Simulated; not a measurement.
Structure: a 7-atom cell of Ca4Bi2O (I4/mmm) from a materials database, at its r2SCAN minimum. It is tetragonal, I4/mmm (No. 139); conventional cell a = 4.735 Å, c = 16.517 Å, 26.45 Å³ an atom. Ca is surrounded by 1 O at 2.69 Å and 5 Bi at 3.24–3.37 Å; Ca is surrounded by 2 O at 2.37 Å and 4 Bi at 3.31 Å; Bi is surrounded by 9 Ca at 3.24–3.37 Å; O is surrounded by 6 Ca at 2.37–2.69 Å.

```cif
data_structure
_symmetry_space_group_name_H-M 'I4/mmm'
_symmetry_Int_Tables_number 139
_cell_length_a 4.7347
_cell_length_b 4.7347
_cell_length_c 16.5174
_cell_angle_alpha 90.000
_cell_angle_beta 90.000
_cell_angle_gamma 90.000
_cell_volume 370.28
loop_
_atom_site_label
_atom_site_type_symbol
_atom_site_symmetry_multiplicity
_atom_site_Wyckoff_symbol
_atom_site_fract_x
_atom_site_fract_y
_atom_site_fract_z
_atom_site_occupancy
Ca1 Ca 4 e 0.00000 0.00000 0.33684 1
Ca2 Ca 4 c 0.00000 0.50000 0.00000 1
Bi1 Bi 4 e 0.00000 0.00000 0.14045 1
O1 O 2 b 0.50000 0.50000 0.00000 1
```

4 runs of a plane-wave code on this cell differ in the functional (and in the settings that go with it). Levels are in eV from each run's valence top; v1 is the last filled band, c1 the first empty one.

Run A, mean stress +0.2 GPa (compression positive):

| point | v5 | v3 | v1 | c1 | c2 | c3 |
| --- | --- | --- | --- | --- | --- | --- |
| Γ | -0.90 | -0.03 | 0.00 | 1.92 | 2.08 | 2.09 |
| X | -2.34 | -1.72 | -1.16 | 1.97 | 2.39 | 2.93 |
| P | -2.51 | -1.87 | -1.20 | 2.16 | 2.16 | 3.01 |
| N | -2.74 | -1.15 | -0.80 | 2.66 | 3.06 | 3.12 |

Run B, mean stress +0.9 GPa (compression positive):

| point | v5 | v3 | v1 | c1 | c2 | c3 |
| --- | --- | --- | --- | --- | --- | --- |
| Γ | -0.87 | -0.05 | 0.00 | 1.23 | 1.34 | 1.41 |
| X | -2.10 | -1.54 | -1.10 | 1.27 | 1.62 | 2.31 |
| P | -2.25 | -1.68 | -1.15 | 1.44 | 1.44 | 2.29 |
| N | -2.45 | -1.10 | -0.81 | 1.84 | 2.11 | 2.41 |

Run C, mean stress +0.2 GPa (compression positive):

| point | v5 | v3 | v1 | c1 | c2 | c3 |
| --- | --- | --- | --- | --- | --- | --- |
| Γ | -0.94 | -0.01 | 0.00 | 2.55 | 2.69 | 2.71 |
| X | -2.43 | -1.78 | -1.20 | 2.60 | 3.04 | 3.56 |
| P | -2.60 | -1.93 | -1.24 | 2.80 | 2.80 | 3.65 |
| N | -2.83 | -1.19 | -0.84 | 3.31 | 3.73 | 3.76 |

Run D, mean stress 0.0 GPa (compression positive):

| point | v5 | v3 | v1 | c1 | c2 | c3 |
| --- | --- | --- | --- | --- | --- | --- |
| Γ | -0.86 | -0.04 | 0.00 | 1.62 | 1.74 | 1.87 |
| X | -2.14 | -1.58 | -1.11 | 1.68 | 2.03 | 2.78 |
| P | -2.29 | -1.72 | -1.14 | 1.85 | 1.85 | 2.76 |
| N | -2.49 | -1.09 | -0.79 | 2.25 | 2.54 | 2.89 |

Q: Match the runs to PBE, r2SCAN, HSE06, PBE0.

A: A is HSE06, B is PBE, C is PBE0, D is r2SCAN. In order of the gap: PBE 0.81, r2SCAN 1.19, HSE06 1.46, PBE0 2.08 eV.

No spin polarisation and no zero-point or thermal motion.

Spin-orbit coupling is left out; in compounds of Pb, Bi, Tl or Hg it can lower a gap by up to about 1 eV, split its edges or invert the bands.

The stress of a hybrid is loosely converged in these runs.

Wall time of the runs with 7 atoms in the input: PBE band structure, 14 s; r2SCAN single point, 20 s; PBE relaxation, 30 s; r2SCAN relaxation, 86 s; HSE06 single point, 3.1 min; PBE0 single point, 3.1 min. They ran on 4 threads of Arm Neoverse V1. Launch command: `dft run input.yaml --threads 4 --pin off --max-ram 5529MiB --backend cpu --events-out ev --progress --plain --runs-dir out`. This isn't a like-for-like benchmark. The hosts were shared, and the program was a development build.
